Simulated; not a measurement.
The system is Ti2Pd.

```
Pd Ti
1.0
    -1.54500    1.54500    5.02700
     1.54500   -1.54500    5.02700
     1.54500    1.54500   -5.02700
Pd Ti
1 2
Cartesian
  0.0000 0.0000 0.0000
  0.0000 0.0000 6.6356
  0.0000 0.0000 3.4184
```

```yaml
Program: an electronic-structure code
Task: single point
Functional: PBE
Potentials_or_basis: built-in PAW
Cutoff: "420 eV (not typed: the program's choice for these potentials)"
k_mesh: 12 × 12 × 12
Occupations: fermi-dirac, width 0.05 eV
Spin: no spin polarisation
```

On this cell: pressure 2.6 GPa; largest force 0.734 eV/Å; band gap on the k mesh none (metal or under the smearing width).

The same run follows on a disturbed copy (atoms moved at random, drawn with an rms of 0.05 Å):

```
CELL_PARAMETERS angstrom
-1.54500 1.54500 5.02700
1.54500 -1.54500 5.02700
1.54500 1.54500 -5.02700
ATOMIC_POSITIONS crystal
Pd 0.99217 0.98441 0.98463
Ti 0.66992 0.66498 0.01536
Ti 0.33738 0.35113 0.00875
```

Question: What does the disturbed cell give?

Answer: The energy (extrapolated to zero smearing) moves by +6.6 meV/atom; pressure 2.8 GPa; largest force 0.904 eV/Å; band gap on the k mesh none (metal or under the smearing width).

Forces in eV/Å, atoms in the order of the input:
```
Pd   0.284  0.101  0.221
Ti  -0.036 -0.247  0.636
Ti  -0.249  0.146 -0.857
```

Stress tensor (GPa, compression positive):
```
3.22 0.03 0.00
0.03 3.25 0.33
0.00 0.33 2.02
```

Of two timed runs behind this (PBE single point; inputs of 3 atoms), the shorter took 5.3 s of wall time and the longer 43 s, on one thread of Intel Xeon at 2.3 GHz. Launch command: `dft run input.yaml --threads 1 --pin off --max-ram 3584MiB --backend cpu --events-out ev --progress --plain --runs-dir out`. The hosts were shared with other jobs. The program was a development build.
